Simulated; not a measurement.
# Structure relaxation of CaSi2Au2

Computed with DFT PBEsol, scalar-relativistic, plane waves, PAW.

The start is a database structure of CaSi2Au2, space group I4/mmm (No. 139).

The final relaxation ran on this input, with the default PAW datasets:

```yaml
crystal:
  lattice:
    - [-2.1450202186, 2.1450202186, 5.0174917674]
    - [2.1450202186, -2.1450202186, 5.0174917674]
    - [2.1450202186, 2.1450202186, -5.0174917674]
  atoms:
    - { symbol: Ca, position: [0.0, 0.0, 0.0] }
    - { symbol: Si, position: [0.3855262406, 0.3855262406, 0.0] }
    - { symbol: Si, position: [0.6144737594, 0.6144737594, 0.0] }
    - { symbol: Au, position: [0.75, 0.25, 0.5] }
    - { symbol: Au, position: [0.25, 0.75, 0.5] }
basis:
  ecutwfc: 420
kpoints:
  mp_grid: { grid: [12, 12, 12] }
hamiltonian:
  xc: pbesol
scf:
  occupations: { method: gaussian, width: 0.1 }
output:
  forces: true
  stress: true
  eigenvalues: true
relax:
  adjacent_minimum: "off"
  f_tol: 0.01
  max_steps: 80
  cell: { stress_tol: 0.05 }
```

Launched as:

```bash
dft run input.yaml --threads 1 --pin off --max-ram 2560MiB --backend cpu --events-out ev --progress --plain --runs-dir out
```

The run took 2.5 min on 1 thread of Arm Neoverse V1, on a shared host, peak memory 0.65 GiB.

End of the output:

```
SCF converged after 5 iterations
Free energy (F): -29053.650666 eV
Harris-Foulkes:  -29053.650666 eV  (|F-HF|=2.91e-11)
Internal energy: -29053.643565 eV  (E = F + TS)
E sigma→0 (E₀):  -29053.647115 eV
Entropy (-TS):   -0.007101 eV (-1.420 meV/atom)
Fermi energy:    13.311438 eV
--- Per-component energies (eV) ---
  E_band       = -754.546959
  E_kinetic    = 1570.359750
  E_local      = -6143.761682  (includes V_loc(G=0)·N_el)
  E_nonlocal   = 264.909289
  E_hartree    = 2582.791751
  E_xc         = -702.164419
  E_vxc        = -818.333277  (∫ρ·V_xc dr)
  E_paw        = -20963.229902  (= ΣΔE_a)
  E_vpaw       = -793.306873  (= ΣTr[D̂ρ^β])
  E_aug_tail   = 0.002675  (compensation charges beyond the density's cutoff)
  E_ewald      = -5663.351902
  E_core_change = 0.800874  (= ΣΔE_core)
  E_smearing   = -0.007101  (= −TS)
  E_closure    =  0.000000  (closes the sum)
  Σ components = -29053.650666   (vs F -29053.650666, Δ=0.00e0)
--- Forces (eV/Å), atoms counted from 1 ---
  atom   1  Ca     0.00000000     0.00000000     0.00000000
  atom   2  Si     0.00000000     0.00000000     0.00013152
  atom   3  Si     0.00000000     0.00000000    -0.00013152
  atom   4  Au     0.00000000     0.00000000     0.00000000
  atom   5  Au     0.00000000     0.00000000     0.00000000
  max |Σ_I F_I| component: 1.04e-17 eV/Å
--- Stress (GPa, compression-positive) ---
       -0.010617       0.000000       0.000000
        0.000000      -0.010617       0.000000
        0.000000       0.000000      -0.010378
  P = ⅓ Tr σ = -0.0105 GPa (-0.105 kbar)
--- Relaxed structure (4 steps of the walk, 4 accepted, 1 SCFs on fresh bases) ---
  F+E_penalty+E_count = -29053.65066612 eV   max|allowed force component| = 1.315e-4 eV/Å   (the final SCF, on the basis selected at the relaxed cell)
  cell:  # Å, volume = 92.5646 Å³
    - [-2.150666, 2.150666, 5.003095]
    - [2.150666, -2.150666, 5.003095]
    - [2.150666, 2.150666, -5.003095]
  atoms:
    - { symbol: Ca, position: [0.000000, 0.000000, 0.000000] }
    - { symbol: Si, position: [0.384643, 0.384643, 0.000000] }
    - { symbol: Si, position: [0.615357, 0.615357, 0.000000] }
    - { symbol: Au, position: [0.75, 0.25, 0.5] }
    - { symbol: Au, position: [0.25, 0.75, 0.5] }
```

Total energies depend on the potentials used, so only differences within one code and one set of settings carry meaning.

The result has space group I4/mmm (No. 139). Ca is coordinated by 8 Si at 3.25 Å and 8 Au at 3.30 Å (next Si at 3.85 Å); around Si lie 1 Si at 2.31 Å and 4 Au at 2.54 Å; Au has 4 Si at 2.54 Å, 4 Au at 3.04 Å and 4 Ca at 3.30 Å.

Against the elements it lies at -0.55 eV/atom. Formation energies are uncorrected and refer to the elements' standard structures at the same level.

The k mesh leaves about 4 meV/atom of noise in metals. Spin–orbit coupling is left out.

Symmetry constrained the relaxation, so the result can be a saddle point.